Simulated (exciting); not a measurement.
# NdCd (Pm-3m) in exciting: density of states with PBEsol+TS

Aim: the density of states of NdCd with PBEsol+TS.

Program: exciting sodium. These are calculated values, not measurements. Logs are shortened: lines on timing, memory, paths and dates and some standing lists are left out, and cuts for length are marked.

## (1) The structure

Symmetry: Pm-3m, No. 221, cubic system. Conventional cell: a = 3.845 Å, b = 3.845 Å, c = 3.845 Å, α = 90.00°, β = 90.00°, γ = 90.00°. Around Nd (site symmetry m-3m) lie 8 Cd at 3.33 Å. Cd (site symmetry m-3m) is surrounded by 8 Nd at 3.33 Å.

The cell comes from a database or a generator and needn't be the stable form of this composition.

## (2) Density of states, PBEsol+TS, collinear spin, ferromagnetic start

Contents of input.xml:

```xml
<input>
  <title>NdCd</title>
  <structure speciespath="./" tshift="false" cartesian="true">
    <crystal scale="1.88972612463">
      <basevect>3.844607470000 0.000000000000 0.000000000000</basevect>
      <basevect>0.000000000000 3.844607470000 0.000000000000</basevect>
      <basevect>0.000000000000 0.000000000000 3.844607470000</basevect>
    </crystal>
    <species speciesfile="Nd.xml" rmt="2.3">
      <atom coord="3.632627587495 3.632627587495 3.632627587495" bfcmt="0 0 -8"/>
    </species>
    <species speciesfile="Cd.xml" rmt="2.3">
      <atom coord="0.000000000000 0.000000000000 0.000000000000" bfcmt="0 0 0"/>
    </species>
  </structure>
  <groundstate do="fromscratch" ngridk="5 5 5" rgkmax="8.5" gmaxvr="14" lmaxapw="10" lmaxmat="10" lmaxvr="8" xctype="GGA_PBE_SOL" stype="Fermi Dirac" swidth="0.00367493" nempty="26" ValenceRelativity="iora*" epsengy="1e-05" epspot="1e-05" maxscl="90" outputlevel="normal">
    <spin reducebf="0.5"/>
  </groundstate>
  <properties>
    <dos nwdos="200" winddos="-0.4 0.4" inttype="tetra" ngrdos="100" nsmdos="1" lmirep="true"/>
    <TSvdW/>
  </properties>
</input>
```

Potentials or basis: all-electron LAPW+lo, shipped species files, valence relativity iora*.

Launch:

```
> OMP_NUM_THREADS=1 exciting_smp
```

INFO.OUT:

```text
================================================================================
EXCITING SODIUM started
All units are atomic (Hartree, Bohr, etc.)
================================================================================

********************************************************************************
* Ground-state run starting from atomic densities                              *
********************************************************************************

++++++++++++++++++++++++++++++++++++++++++++++++++++++++++++++++++++++++++++++++
+ Starting initialization                                                      +
++++++++++++++++++++++++++++++++++++++++++++++++++++++++++++++++++++++++++++++++

 Lattice vectors (cartesian) :
      7.2652551750      0.0000000000      0.0000000000
      0.0000000000      7.2652551750      0.0000000000
      0.0000000000      0.0000000000      7.2652551750

 Reciprocal lattice vectors (cartesian) :
      0.8648265141      0.0000000000      0.0000000000
      0.0000000000      0.8648265141      0.0000000000
      0.0000000000      0.0000000000      0.8648265141

 Unit cell volume                           :     383.4887406270
 Brillouin zone volume                      :       0.6468252837

 Species :    1 (Nd)
     parameters loaded from                 :    Nd.xml
     name                                   :    neodymium
     nuclear charge                         :     -60.00000000
     electronic charge                      :      60.00000000
     atomic mass                            :  262933.43510000
     muffin-tin radius                      :       2.30000000
     # of radial points in muffin-tin       :     450

     atomic positions (cartesian) :
       1 :   3.63262759  3.63262759  3.63262759

     magnetic fields (cartesian) :
       1 :   0.00000000  0.00000000 -8.00000000

 Species :    2 (Cd)
     parameters loaded from                 :    Cd.xml
     name                                   :    cadmium
     nuclear charge                         :     -48.00000000
     electronic charge                      :      48.00000000
     atomic mass                            :  204912.71750000
     muffin-tin radius                      :       2.30000000
     # of radial points in muffin-tin       :     400

     atomic positions (cartesian) :
       1 :   0.00000000  0.00000000  0.00000000

     magnetic fields (cartesian) :
       1 :   0.00000000  0.00000000  0.00000000

 Total number of atoms per unit cell        :       2

 Spin treatment                             :    spin-polarised
 Global magnetic field (cartesian) :        0.00000000   0.00000000   0.00000000
 collinear magnetisation in z-direction

 Number of Bravais lattice symmetries       :      48
 Number of crystal symmetries               :      48

 k-point grid                               :       5    5    5
 Total number of k-points                   :      10
 k-point set is reduced with crystal symmetries

 R^MT_min * |G+k|_max (rgkmax)              :       8.50000000
 Species with R^MT_min                      :       1 (Nd)
 Maximum |G+k| for APW functions            :       3.69565217
 Maximum |G| for potential and density      :      14.00000000

 G-vector grid sizes                        :      36    36    36
 Total number of G-vectors                  :   17845

 Maximum angular momentum used for
     APW functions                          :      10
     computing H and O matrix elements      :      10
     potential and density                  :       8
     inner part of muffin-tin               :       2

 Total nuclear charge                       :    -108.00000000
 Total electronic charge                    :     108.00000000
 Total core charge                          :      76.00000000
 Total valence charge                       :      32.00000000

 Number of empty states                     :      26
 Total number of valence states             :      86

 Maximum Hamiltonian size                   :     373
 Maximum number of plane-waves              :     341
 Total number of local-orbitals             :      32

 Exchange-correlation type                  :      22
     PBEsol, Phys. Rev. Lett. 100, 136406 (2008)
     Generalised gradient approximation (GGA)

 Smearing scheme                            :    Fermi-Dirac
 Smearing width                             :       0.00367493

 Using multisecant Broyden potential mixing

++++++++++++++++++++++++++++++++++++++++++++++++++++++++++++++++++++++++++++++++
+ Ending initialization                                                        +
++++++++++++++++++++++++++++++++++++++++++++++++++++++++++++++++++++++++++++++++

********************************************************************************
* Groundstate module started                                                   *
********************************************************************************
 Output level for this task is set to normal

++++++++++++++++++++++++++++++++++++++++++++++++++++++++++++++++++++++++++++++++
+ Self-consistent loop started                                                 +
++++++++++++++++++++++++++++++++++++++++++++++++++++++++++++++++++++++++++++++++
 Density and potential initialised from atomic data

++++++++++++++++++++++++++++++++++++++++++++++++++++++++++++++++++++++++++++++++
+ SCF iteration number :    1                                                  +
++++++++++++++++++++++++++++++++++++++++++++++++++++++++++++++++++++++++++++++++
 Total energy                               :    -15087.05148739
 _______________________________________________________________
 Fermi energy                               :         0.36588517
 Kinetic energy                             :     16326.76245849
 Coulomb energy                             :    -31045.78495573
 Exchange energy                            :      -361.38111089
 Correlation energy                         :        -6.64787926
 No external B-field energy in total energy
[... 343 lines left out ...]
 Moments :
     interstitial                           :         0.14676838
     moment in muffin-tin spheres :
                  atom     1    Nd          :         3.95601070
                  atom     2    Cd          :         0.00298679
     total moment in muffin-tins            :         3.95899748
     total moment                           :         4.10576586

 RMS change in effective potential (target) :  0.425852      ( 0.100000E-04)
 Absolute change in total energy   (target) :   222.418      ( 0.100000E-04)
 Charge distance                   (target) :  0.894745E-01  ( 0.100000E-04)

++++++++++++++++++++++++++++++++++++++++++++++++++++++++++++++++++++++++++++++++
[... 16 further cycles ...]
+ SCF iteration number :   27                                                  +
++++++++++++++++++++++++++++++++++++++++++++++++++++++++++++++++++++++++++++++++
 Total energy                               :    -15220.00322433
 _______________________________________________________________
 Fermi energy                               :         0.28709157
 Kinetic energy                             :     16244.56303316
 Coulomb energy                             :    -31092.75598636
 Exchange energy                            :      -365.12756439
 Correlation energy                         :        -6.68270674
 No external B-field energy in total energy
[... 347 lines left out ...]
 Moments :
     interstitial                           :         0.52684755
     moment in muffin-tin spheres :
                  atom     1    Nd          :         3.39888254
                  atom     2    Cd          :         0.02272546
     total moment in muffin-tins            :         3.42160800
     total moment                           :         3.94845555

 RMS change in effective potential (target) :  0.173355E-08  ( 0.100000E-04)
 Absolute change in total energy   (target) :  0.391641E-06  ( 0.100000E-04)
 Charge distance                   (target) :  0.921097E-09  ( 0.100000E-04)

++++++++++++++++++++++++++++++++++++++++++++++++++++++++++++++++++++++++++++++++
| Convergency criteria checked for the last 2 iterations                       +
| Convergence targets achieved. Performing final SCF iteration                 +
++++++++++++++++++++++++++++++++++++++++++++++++++++++++++++++++++++++++++++++++
 Total energy                               :    -15220.00324336
 _______________________________________________________________
 Fermi energy                               :         0.28709157
 Kinetic energy                             :     16244.56302065
 Coulomb energy                             :    -31092.75599229
 Exchange energy                            :      -365.12756499
 Correlation energy                         :        -6.68270674
 No external B-field energy in total energy

 DOS at Fermi energy (states/Ha/cell)       :       196.00809321
[... 12 lines left out ...]
 Moments :
     interstitial                           :         0.52684755
     moment in muffin-tin spheres :
                  atom     1    Nd          :         3.39888254
                  atom     2    Cd          :         0.02272546
     total moment in muffin-tins            :         3.42160800
     total moment                           :         3.94845555

++++++++++++++++++++++++++++++++++++++++++++++++++++++++++++++++++++++++++++++++
+ Self-consistent loop stopped                                                 +
++++++++++++++++++++++++++++++++++++++++++++++++++++++++++++++++++++++++++++++++
 STATE.OUT is written

********************************************************************************
* Groundstate module stopped                                                   *
********************************************************************************

--------------------------------------------------------------------------------
- CAUTION! Warnings have been written in file WARNING.OUT !                    -
--------------------------------------------------------------------------------
================================================================================
| EXCITING SODIUM stopped                                                      =
================================================================================
```

It took 2.6 min on 1 thread of Arm Neoverse V2, shared host; peak memory 0.18 GiB.

Results:

- Free energy: -414157.6239 eV
- Band gap on the k mesh: none (metal or under the smearing width)
- Net moment: 3.95 μB per cell
- Site moments: Nd +3.40; Cd +0.02 μB
- All electrons inside the program's atomic spheres: Nd 56.70; Cd 46.02 (radii Nd 2.3, Cd 2.3 bohr)
- Density of states at the Fermi level: 7.20 states/eV per cell

Caveat: the magnetic or orbital state may not be the lowest; the log's total energy holds no entropy term; the free energy is that total less TS from the occupations; the dispersion energy is computed afterwards and isn't part of the total energy; spin-orbit coupling is left out, which moves the levels of the heavy elements; without U or exact exchange the f levels are misplaced, which can close gaps and shift moments and volumes.
